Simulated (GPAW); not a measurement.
Runs of GPAW 26.7.0 on PtS2. The structure is trigonal, space group P-3m1 (No. 164). Conventional cell: a = 3.543 Å, b = 3.543 Å, c = 5.039 Å, α = 90.00°, β = 90.00°, γ = 120.00°. Around Pt (site symmetry -3m) lie 6 S at 2.34 Å. S (site symmetry 3m) is surrounded by 3 Pt at 2.34 Å. 

| task | level | potentials or basis | U | cell | k mesh | cutoff (eV) | smearing | maxiter | optimizer | fmax | max steps | target pressure | gap on the mesh (eV) | pressure (GPa) | largest force (eV/Å) |
| --- | --- | --- | --- | --- | --- | --- | --- | --- | --- | --- | --- | --- | --- | --- | --- |
| relaxation of cell and atoms | PBEsol | PAW data sets generated in the run's folder for this functional, pw | - | relaxed to 20 GPa | 6 × 6 × 4 | 600 | fermi-dirac 0.05 eV | 150 | BFGS | 0.02 eV/Å | 60 | 20 GPa | none | 20.0 | 0.01 |
| relaxation of cell and atoms | PBEsol | PAW data sets generated in the run's folder for this functional, pw | - | relaxed to 2 GPa | 6 × 6 × 4 | 600 | fermi-dirac 0.05 eV | 150 | BFGS | 0.02 eV/Å | 60 | 2 GPa | none | 2.0 | 0.01 |
| relaxation of cell and atoms | PBEsol | PAW data sets generated in the run's folder for this functional, pw | - | relaxed to 10 GPa | 6 × 6 × 4 | 600 | fermi-dirac 0.05 eV | 150 | BFGS | 0.02 eV/Å | 60 | 10 GPa | none | 9.9 | - |
| single point | PBE | GPAW PAW data sets (gpaw-data 1.2.1), pw | - | as given | 7 × 7 × 4 | 500 | fermi-dirac 0.05 eV | 120 | - | - | - | - | 0.81 | 11.7 | 1.29 |
| optical spectrum | PBE+U | GPAW PAW data sets (gpaw-data 1.2.1), pw | Pt d U = 2.0 eV | as given | 7 × 7 × 4 | 400 | fermi-dirac 0.001 eV | 150 | - | - | - | - | (a) | - | - |

Alike in all rows: no spin polarisation.

Q: Fill in the values left out.

A: (a) 0.77.

Caveats: the real-space grid changes only in steps as the cell moves (some runs); spin-orbit coupling is left out, which moves the levels of the heavy elements (some runs); the cutoff is short for stress and forces, so pressures can be off by a GPa or more (some runs); an odd mesh through Γ misses points on the zone boundary, where band edges often lie (some runs); with so narrow a direct gap the onset needs a denser k mesh (some runs); the long-wavelength limit can be off by several per cent where d states take part (some runs).

A k mesh can miss the band edges, and the runs leave out spin-orbit coupling on Pt.

A gap of «none» marks a metal or a gap under the smearing width.

Run times: 5 timed runs behind this (inputs of 3 atoms) took 33 s to 3.4 min of wall time each (median 2.1 min), on one thread of various Arm Neoverse and Intel Xeon processors. Among them: PBE single point, 33 s; PBEsol cell relaxation (3 runs), 1.8 to 3.4 min each. Each time covers all that its run computed. The hosts were shared with other jobs.
